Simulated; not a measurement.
Geometry optimisation: input, command and trajectory.

```yaml
crystal:
  lattice:
    - [2.926, -1.739, 0.0]
    - [2.926, 1.739, 0.0]
    - [-1.65238, 0.0, 5.24067]
  atoms:
    - { symbol: Ag, position: [0.0, 0.5, 0.0] }
    - { symbol: Ag, position: [0.5, 0.0, 0.5] }
    - { symbol: O, position: [0.916, 0.084, 0.25] }
    - { symbol: O, position: [0.084, 0.916, 0.75] }
basis:
  ecutwfc: 420
kpoints:
  mp_grid: { grid: [6, 6, 4] }
hamiltonian:
  xc: pbe
scf:
  occupations: { method: gaussian, width: 0.1 }
  lower_state_search: "off"
output:
  forces: true
  stress: true
  eigenvalues: true
relax:
  adjacent_minimum: "off"
  f_tol: 0.04
  max_steps: 70
  cell: { stress_tol: 0.4 }
```

```bash
dft run input.yaml --threads 1 --pin off --max-ram 2560MiB --backend cpu --events-out ev --progress --plain --runs-dir out
```

Theory: DFT PBE, scalar-relativistic, plane waves, PAW.

Of 15 frames 10 are shown, positions in Å and forces in eV/Å; the SCF threshold varies from step to step. Steps run on the plane waves of an earlier cell, with a Pulay correction in the pressure. The basis is chosen afresh for the last frame, the zero of the energies, and at times for earlier ones too; energy and pressure step there, also at an unchanged geometry. Here that happened at steps 7 (-17 meV/atom, 1.5 GPa), 10 (-7 meV/atom, 0.4 GPa), 13 (-2 meV/atom, 0.2 GPa); the frames before carry an error of that size.

```xyz
4
Lattice="2.9260 -1.7390 0.0000 2.9260 1.7390 0.0000 -1.6524 0.0000 5.2407" Properties=species:S:1:pos:R:3:forces:R:3 pbc="T T T" step=1 free_energy_over_end_meV_per_atom=117.22 pressure_GPa=4.69
Ag    1.4630    0.8695    0.0000    0.0000    0.0000    0.0000
Ag    0.6368   -0.8695    2.6203    0.0000    0.0000    0.0000
O     2.5129   -1.4468    1.3102    0.0000    0.6938    0.0000
O     1.6867    1.4468    3.9305    0.0000   -0.6938    0.0000
4
Lattice="2.6853 -1.8518 0.0759 2.6853 1.8518 0.0759 -1.3804 0.0000 5.4647" Properties=species:S:1:pos:R:3:forces:R:3 pbc="T T T" step=3 free_energy_over_end_meV_per_atom=49.97 pressure_GPa=1.21
Ag    1.3426    0.9259    0.0380    0.0000    0.0000    0.0000
Ag    0.6524   -0.9259    2.7703    0.0000    0.0000    0.0000
O     2.3402   -1.5563    1.4421    0.0000    0.0845    0.0000
O     1.6500    1.5563    4.1744    0.0000   -0.0845    0.0000
4
Lattice="2.6591 -1.9366 0.1677 2.6591 1.9366 0.1677 -1.2013 0.0000 5.4040" Properties=species:S:1:pos:R:3:forces:R:3 pbc="T T T" step=4 free_energy_over_end_meV_per_atom=42.69 pressure_GPa=-0.46
Ag    1.3295    0.9683    0.0839    0.0000    0.0000    0.0000
Ag    0.7289   -0.9683    2.7859    0.0000    0.0000    0.0000
O     2.3588   -1.6928    1.5187    0.0000   -0.0777    0.0000
O     1.7581    1.6928    4.2207    0.0000    0.0777    0.0000
4
Lattice="2.6360 -1.9296 0.1889 2.6360 1.9296 0.1889 -1.1502 0.0000 5.4617" Properties=species:S:1:pos:R:3:forces:R:3 pbc="T T T" step=6 free_energy_over_end_meV_per_atom=41.80 pressure_GPa=0.15
Ag    1.3180    0.9648    0.0945    0.0000    0.0000    0.0000
Ag    0.7429   -0.9648    2.8253    0.0000    0.0000    0.0000
O     2.3485   -1.7351    1.5544    0.0000    0.0128    0.0000
O     1.7733    1.7351    4.2852    0.0000   -0.0128    0.0000
4
Lattice="2.6360 -1.9296 0.1889 2.6360 1.9296 0.1889 -1.1502 0.0000 5.4617" Properties=species:S:1:pos:R:3:forces:R:3 pbc="T T T" step=7 free_energy_over_end_meV_per_atom=24.75 pressure_GPa=1.69
Ag    1.3180    0.9648    0.0945    0.0000    0.0000    0.0000
Ag    0.7429   -0.9648    2.8253    0.0000    0.0000    0.0000
O     2.3485   -1.7351    1.5544    0.0000    0.0101    0.0000
O     1.7733    1.7351    4.2852    0.0000   -0.0101    0.0000
4
Lattice="2.5106 -2.0893 0.3024 2.5106 2.0893 0.3024 -0.8761 0.0000 5.5298" Properties=species:S:1:pos:R:3:forces:R:3 pbc="T T T" step=9 free_energy_over_end_meV_per_atom=13.67 pressure_GPa=-0.08
Ag    1.2553    1.0447    0.1512    0.0000    0.0000    0.0000
Ag    0.8172   -1.0447    2.9161    0.0000    0.0000    0.0000
O     2.2916   -2.0489    1.6849    0.0000    0.0291    0.0000
O     1.8535    2.0489    4.4497    0.0000   -0.0291    0.0000
4
Lattice="2.5106 -2.0893 0.3024 2.5106 2.0893 0.3024 -0.8761 0.0000 5.5298" Properties=species:S:1:pos:R:3:forces:R:3 pbc="T T T" step=10 free_energy_over_end_meV_per_atom=6.56 pressure_GPa=0.33
Ag    1.2553    1.0447    0.1512    0.0000    0.0000    0.0000
Ag    0.8172   -1.0447    2.9161    0.0000    0.0000    0.0000
O     2.2916   -2.0489    1.6849    0.0000    0.0286    0.0000
O     1.8535    2.0489    4.4497    0.0000   -0.0286    0.0000
4
Lattice="2.4030 -2.2132 0.3241 2.4030 2.2132 0.3241 -0.7765 0.0000 5.5348" Properties=species:S:1:pos:R:3:forces:R:3 pbc="T T T" step=12 free_energy_over_end_meV_per_atom=3.43 pressure_GPa=-0.10
Ag    1.2015    1.1066    0.1621    0.0000    0.0000    0.0000
Ag    0.8133   -1.1066    2.9295    0.0000    0.0000    0.0000
O     2.2089   -2.2083    1.7078    0.0000    0.0067    0.0000
O     1.8206    2.2083    4.4752    0.0000   -0.0067    0.0000
4
Lattice="2.4030 -2.2132 0.3241 2.4030 2.2132 0.3241 -0.7765 0.0000 5.5348" Properties=species:S:1:pos:R:3:forces:R:3 pbc="T T T" step=13 free_energy_over_end_meV_per_atom=1.02 pressure_GPa=0.06
Ag    1.2015    1.1066    0.1621    0.0000    0.0000    0.0000
Ag    0.8133   -1.1066    2.9295    0.0000    0.0000    0.0000
O     2.2089   -2.2083    1.7078    0.0000    0.0063    0.0000
O     1.8206    2.2083    4.4752    0.0000   -0.0063    0.0000
4
Lattice="2.3613 -2.2629 0.3227 2.3613 2.2629 0.3227 -0.7555 0.0000 5.5195" Properties=species:S:1:pos:R:3:forces:R:3 pbc="T T T" step=15 free_energy_over_end_meV_per_atom=0.00 pressure_GPa=0.21
Ag    1.1806    1.1315    0.1613    0.0000    0.0000    0.0000
Ag    0.8029   -1.1315    2.9211    0.0000    0.0000    0.0000
O     2.1724   -2.2626    1.7026    0.0000   -0.0002    0.0000
O     1.7946    2.2626    4.4623    0.0000    0.0002    0.0000
```

Time: 29 s on 1 thread of Intel(R) Xeon(R) 6975P-C (Granite Rapids) (shared host), peak memory 0.4 GiB.

The k mesh is coarse. Spin polarisation was left out, and a magnetic state may lie lower.